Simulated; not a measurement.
# InAs: what changed settings do

The reference input for the program (plane-wave DFT with PAW):

```yaml
crystal:
  lattice:
    - [0.0, 2.877304, 2.877304]
    - [2.877304, 0.0, 2.877304]
    - [2.877304, 2.877304, 0.0]
  atoms:
    - { symbol: In, position: [0.5, 0.5, 0.5] }
    - { symbol: As, position: [0.0, 0.0, 0.0] }
basis:
  ecutwfc: 420
kpoints:
  mp_grid: { grid: [4, 4, 4] }
hamiltonian:
  xc: pbe
scf:
  occupations: { method: gaussian, width: 0.1 }
output:
  forces: true
  stress: true
  eigenvalues: true
```

Command:

```bash
dft run input.yaml --threads 1 --pin off --max-ram 1331MiB --backend cpu --events-out ev --progress --plain --runs-dir out
```

The run converges in 6 SCF iterations on 8 irreducible k-points: pressure 0.74 GPa, no gap.

These settings were drawn at random to show what each does; none of the numbers is a converged property of the crystal. Each trial's input is given as a difference from the reference's; energies are extrapolated to zero smearing where there is one, and pressure is positive in compression. Charged cells sit in a uniform background, and their pressures hang on that convention.

Question: Trial 1 (strained):

```diff
 crystal:
   lattice:
-    - [0.0, 2.877304, 2.877304]
-    - [2.877304, 0.0, 2.877304]
-    - [2.877304, 2.877304, 0.0]
+    - [0.0707850274, 2.9743617274, 2.774228284]
+    - [2.8813352719, 0.1304514047, 2.7145619067]
+    - [2.929266233, 2.9626263112, 0.0825204436]
 basis:
+  ecutrho_ratio: 10
 kpoints:
-  mp_grid: { grid: [4, 4, 4] }
+  mp_grid: { grid: [1, 1, 1] }
 hamiltonian:
-  xc: pbe
+  xc: pbesol
 scf:
-  occupations: { method: gaussian, width: 0.1 }
+  occupations: { method: gaussian, width: 0.43 }
```

How does this run end?

Answer: The run converges in 10 SCF iterations on 1 irreducible k-point: pressure 73.26 GPa.

Question: Trial 2 (volume scaled):

```diff
 crystal:
   lattice:
-    - [0.0, 2.877304, 2.877304]
-    - [2.877304, 0.0, 2.877304]
-    - [2.877304, 2.877304, 0.0]
+    - [0.0, 3.0575917517, 3.0575917517]
+    - [3.0575917517, 0.0, 3.0575917517]
+    - [3.0575917517, 3.0575917517, 0.0]
 basis:
-  ecutwfc: 420
+  ecutwfc: 310
 hamiltonian:
-  xc: pbe
+  xc: lda
```

How does this run end?

Answer: The run converges in 6 SCF iterations on 8 irreducible k-points: pressure -9.48 GPa, no gap. It warns that the cutoff lies under the recommended one, 420 eV for these potentials.

Question: Trial 3:

```diff
 hamiltonian:
+  hubbard:
+    sites: [{ species: In, l: d, u: 3.1, j: 0.61 }]
+    projectors: ortho-atomic
 scf:
+  convergence: { dr2_threshold: "1e-9 eV" }
```

What does the program give?

Answer: The run converges in 8 SCF iterations on 8 irreducible k-points: pressure 0.88 GPa, no gap. It warns that the count of filled bands differs between k-points; that the SCF threshold is loose for the stress. Under a U the state reached may not be the lowest.

Question: Trial 4 (volume scaled):

```diff
 crystal:
   lattice:
-    - [0.0, 2.877304, 2.877304]
-    - [2.877304, 0.0, 2.877304]
-    - [2.877304, 2.877304, 0.0]
+    - [0.0, 2.5680823718, 2.5680823718]
+    - [2.5680823718, 0.0, 2.5680823718]
+    - [2.5680823718, 2.5680823718, 0.0]
```

What happens?

Answer: The run converges in 6 SCF iterations on 8 irreducible k-points: energy 746 meV per atom above the reference, pressure 47.42 GPa, no gap.

Question: Trial 5:

```diff
+total_charge: 2
 basis:
+  ecutrho_ratio: 10
 kpoints:
-  mp_grid: { grid: [4, 4, 4] }
+  mp_grid: { kspacing: 1.2 }
 scf:
+  n_extra_bands: 8
```

What does the program give?

Answer: The run converges in 8 SCF iterations on 3 irreducible k-points: pressure 11.51 GPa (with the neutralising background of the charged cell), no gap.

Question: Trial 6:

```diff
-basis:
-  ecutwfc: 420
+basis: {}
 kpoints:
-  mp_grid: { grid: [4, 4, 4] }
+  mp_grid: { kspacing: 0.95 }
+  band_path: { path: [VBM, CBM], npoints: 5 }
 hamiltonian:
-  xc: pbe
+  xc: rpbe
+  dispersion: rvv10
+  pseudopotentials: { kind: nc }
 scf:
-  occupations: { method: gaussian, width: 0.1 }
+  occupations: { method: cold, width: 0.14 }
+  n_extra_bands: 12
+  max_iter: 77
+magnetization:
+  magnetic_field: [0, 0, 5]
```

How does this run end?

Answer: The program refuses the input:

```text
Error: inconsistent input (hamiltonian.dispersion, hamiltonian.xc): `dispersion: rvv10` has no canonical (b, C) pairing for the chosen semilocal exchange/correlation — only rPW86-x + PBE96-c (the original rVV10) and r²SCAN are tabulated
```

Next try, with these keys changed back:

```diff
 hamiltonian:
-  dispersion: rvv10
```

The program refuses the input:

```text
Error: inconsistent input (magnetization.spin_polarized): false but per-atom `spin:`, `per_species`, `initial_magnetization`, `magnetic_field`, or `spin_locking` is set
```

Next try, with these keys changed back:

```diff
-magnetization:
-  magnetic_field: [0, 0, 5]
```

The run converges in 7 SCF iterations on 3 irreducible k-points: at 1143 eV, the cutoff that these potentials take when none is typed, pressure 13.68 GPa, no gap.

Question: Trial 7:

```diff
 basis:
-  ecutwfc: 420
+  ecutwfc: "37 Ry"
+  precision: f64
 kpoints:
-  mp_grid: { grid: [4, 4, 4] }
+  mp_grid: { grid: [2, 2, 2], shift: [0.5, 0.5, 0] }
 scf:
+  mixing: { beta: 0.29, ndim: 12, preconditioner: ldos }
+  max_iter: 59
```

How does this run end?

Answer: The run converges in 7 SCF iterations on 3 irreducible k-points: energy 344 meV per atom below the reference, pressure -1.80 GPa, gap on the sampled k-points 0.69 eV (the reference is a metal, so it comes from the sampling or the changed settings). It warns that the mesh lowers the symmetry.

Question: Trial 8 (strained):

```diff
 crystal:
   lattice:
-    - [0.0, 2.877304, 2.877304]
-    - [2.877304, 0.0, 2.877304]
-    - [2.877304, 2.877304, 0.0]
+    - [-0.0039611336, 2.9189053462, 2.8388402956]
+    - [2.8960898328, 0.0236999553, 2.8111792068]
+    - [2.9430956825, 2.938250107, -0.0233058944]
   atoms:
-    - { symbol: In, position: [0.5, 0.5, 0.5] }
+    - { symbol: In, position: [0.5, 0.5, 0.5], spin: -2.0 }
 basis:
-  ecutwfc: 420
+  ecutwfc: 540
 kpoints:
-  mp_grid: { grid: [4, 4, 4] }
+  mp_grid: { kspacing: 0.76 }
 scf:
+  lower_state_search: "off"
+  max_iter: 60
 output:
+  populations: true
+magnetization:
+  spin_polarized: true
```

How does this run end?

Answer: The run converges in 15 SCF iterations on 14 irreducible k-points: energy 108 meV per atom above the reference, pressure 2.05 GPa, no gap, cell moment -0.55 μB.

Question: Trial 9:

```diff
 crystal:
   atoms:
-    - { symbol: As, position: [0.0, 0.0, 0.0] }
+    - { symbol: As, position: [0.0, 0.0, 0.0], spin: 4.0 }
 scf:
+  lower_state_search: "off"
 output:
+  populations: true
+magnetization:
+  spin_polarized: true
+  magnetic_field: 100
```

What happens?

Answer: The run converges in 24 SCF iterations on 8 irreducible k-points: pressure 0.74 GPa, no gap, cell moment 0.05 μB (in the typed magnetic field). It warns that the starting moments were lost.

Question: Trial 10:

```diff
 kpoints:
-  mp_grid: { grid: [4, 4, 4] }
+  mp_grid: { grid: [2, 2, 2] }
 hamiltonian:
+  hubbard: { sites: [{ species: In, l: d, u_eff: 0.63 }], projectors: atomic }
 scf:
-  occupations: { method: gaussian, width: 0.1 }
+  occupations: { method: fixed }
+  max_iter: 93
```

How does this run end?

Answer: The run converges in 7 SCF iterations on 3 irreducible k-points: pressure 20.72 GPa, no gap. It warns that bands overlap at the filling; that the bands looked metallic on the way.

Question: Trial 11 (origin moved):

```diff
 crystal:
   atoms:
-    - { symbol: In, position: [0.5, 0.5, 0.5] }
-    - { symbol: As, position: [0.0, 0.0, 0.0] }
+    - { symbol: In, position: [1.41, 0.806, 1.227] }
+    - { symbol: As, position: [0.91, 0.306, 0.727] }
 basis:
-  ecutwfc: 420
+  ecutwfc: 580
 scf:
+  max_iter: 80
+  convergence: { dr2_threshold: "1e-11 eV" }
```

How does this run end?

Answer: The run converges in 9 SCF iterations on 8 irreducible k-points: energy 1.11 meV per atom below the reference, pressure 0.73 GPa, no gap.

Question: Trial 12:

```diff
 basis:
-  ecutwfc: 420
+  ecutwfc: "23 Ry"
 output:
+  efg: {}
```

What does the program give?

Answer: The run converges in 6 SCF iterations on 8 irreducible k-points: energy 29.0 meV per atom above the reference, pressure 0.80 GPa, no gap. It warns that the cutoff lies under the recommended one, 420 eV for these potentials; that field gradients leave spin–orbit coupling out.

Wall time of the runs with 2 atoms in the input, where recorded: PBE+U single point (2 runs), 3.8 to 4.8 s each; LDA single point, 4.5 s; PBEsol single point, 5.3 s; PBE single point (8 runs), 4.2 to 18 s each; RPBE single point, 44 s. They ran on one thread (processor not recorded). The times give a sense of scale, and aren't a controlled comparison. The program was a development build.
